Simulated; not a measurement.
**Rh: the effect of functional**

Crystal: Rh.

```
CELL_PARAMETERS angstrom
2.78454 0.00000 0.00000
-1.39227 2.41148 0.00000
0.00000 0.00000 4.51534
ATOMIC_POSITIONS crystal
Rh 0.33333 0.66667 0.25000
Rh 0.66667 0.33333 0.75000
```

This isn't the form of Rh at room conditions, which is fcc.

The cell isn't the ideal one: volume scaled by 1.06.

Alike in all runs:

| Quantity | Value |
| --- | --- |
| Program | unnamed code |
| Task | single point |
| Potentials or basis | all-electron LAPW, scalar-relativistic |
| Cutoff | 259 eV (chosen from the basis error) |
| Basis error allowed | 0.001 eV/atom |
| k mesh | 11 × 11 × 6 |
| Occupations | fermi-dirac, width 0.05 eV |
| Spin | no spin polarisation |

Question: One run gave: pressure -20.9 GPa. Which functional did it use?
A. PBEsol
B. r2SCAN
C. LDA

Answer: B.

```tsv
functional	pressure (GPa)
LDA	-29.7
PBEsol	-24.5
r2SCAN	-20.9
```

Wall-clock times with 2 atoms in the input: PBEsol single point, 23 s; LDA single point, 29 s; r2SCAN single point, 32 s. They ran on one thread of Intel Xeon at 2.7 GHz. This isn't a like-for-like benchmark. The hosts were shared, and the program was a development build.
